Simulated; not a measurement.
# ZnSe: Ca on a Zn site

Computed with a plane-wave PAW code (scalar-relativistic, PAW set soft_2): PBE, no spin polarisation, 420 eV cutoff, k-mesh 2×2×2 shifted by half a step.

The relaxed host crystal (Kohn–Sham gap 1.15 eV):

```
Zn Se
1.0
     0.00000    2.86588    2.86588
     2.86588    0.00000    2.86588
     2.86588    2.86588    0.00000
Zn Se
1 1
Direct
  0.00000 0.00000 0.00000
  0.75000 0.75000 0.75000
```

Supercell of 32 atoms, rows of the matrix [[-1,3,-1],[3,-1,-1],[-1,-1,-1]] times the cell vectors; Ca on a Zn site at (0.000, 0.000, 0.000) in fractions of the cell above. Atoms are relaxed at the host's cell.

Question: How does the lattice relax around the defect, and where do the electrons go?

Answer: Distances from the Ca atom (Å), by shell of the perfect crystal:

```
shell  perfect crystal  relaxed, charge 0
 4 Se             2.48               2.75
```

```json
{"charge": "0", "gap of the cell on the mesh (eV)": "2.99", "carriers": "none in the bands"}
```

On this mesh the host's own supercell has a gap of 2.97 eV.

Formation energy of the neutral defect: -1.52 eV, taking atoms from and to the elements' standard states (no corrections for gases), so it belongs to those chemical potentials alone.

A negative value doesn't mean that the atoms enter by themselves: with the elements as reservoirs, compounds of them would form first.

Relaxed cell at charge 0:

```
ZnSe Ca_Zn charge 0
1.0
     5.7318   -5.7318    5.7318
    -5.7318    5.7318    5.7318
    -5.7318   -5.7318   -5.7318
Ca Zn Se
1 15 16
Direct
  0.2500 0.7500 0.0000
  0.5041 0.7500 0.7466
  0.7500 0.7500 0.5000
  0.9966 0.0041 0.0000
  0.2500 0.0041 0.7466
  0.9966 0.7500 0.2541
  0.7500 0.2500 0.0000
  0.5034 0.0034 0.5075
  0.7575 0.0034 0.2534
  0.9959 0.2425 0.7459
  0.5041 0.4966 0.0000
  0.2500 0.2500 0.5000
  0.7425 0.4959 0.7459
  0.5034 0.2575 0.2534
  0.9959 0.4959 0.4925
  0.2500 0.4966 0.2541
  0.2500 0.0275 0.0000
  0.5010 0.0010 0.7541
  0.7469 0.9959 0.4969
  0.9990 0.2531 0.0000
  0.2500 0.2531 0.7490
  0.0041 0.0010 0.2510
  0.7531 0.4990 0.0000
  0.4959 0.2469 0.4969
  0.7469 0.2469 0.2459
  0.9725 0.4725 0.7225
  0.5275 0.7500 0.0000
  0.2500 0.4990 0.5031
  0.7531 0.7500 0.7490
  0.5010 0.5041 0.2510
  0.9990 0.7500 0.5031
  0.2500 0.7500 0.2775
```

Caveats: semilocal functionals make gaps too small, which shifts levels too; small supercell, so energies and levels can be off by tenths of an eV; the atoms kept the symmetry of the start, so a distorted state could lie lower.

Calcium pushes its four selenium neighbours outward, from 2.48 to 2.75 Å, because Ca²⁺ is much larger than Zn²⁺: zinc's filled 3d shell screens the added nuclear charge poorly, leaving a more compact ion. The substitution is isovalent. Calcium's two valence electrons fill the Se 4p-derived valence states just as zinc's did, so neither donor nor acceptor behaviour is expected, in line with the absence of band carriers.

The negative formation energy probably reflects the greater electropositivity of calcium, whose strongly ionic bonding to selenium outweighs the strain of an oversized ion. It does not establish high solubility, since calcium favours the sixfold coordination of rock-salt CaSe over a tetrahedral site.

The near-equality of the gaps with and without calcium, 2.99 and 2.97 eV, gives no sign of a deep level. Both exceed the host's 1.15 eV because the shifted mesh misses Γ, where ZnSe has its direct gap; they therefore cannot settle how calcium shifts the true band edges.

Cost: 4 of the runs behind this (inputs of 2 to 32 atoms) took 1.2 to 49 s of wall time each, on 8 threads of Arm Neoverse V1. For example: PBE cell relaxation (2 atoms), 2 s; PBE single point (32 atoms), 13 s; PBE relaxation (32 atoms), 49 s. Launch command: `dft run input.yaml --threads 8 --pin off --max-ram 16384MiB --backend cpu --events-out ev --progress --plain --runs-dir out`. This isn't a like-for-like benchmark. The machines were shared, so the times are rough. The program was a development build.
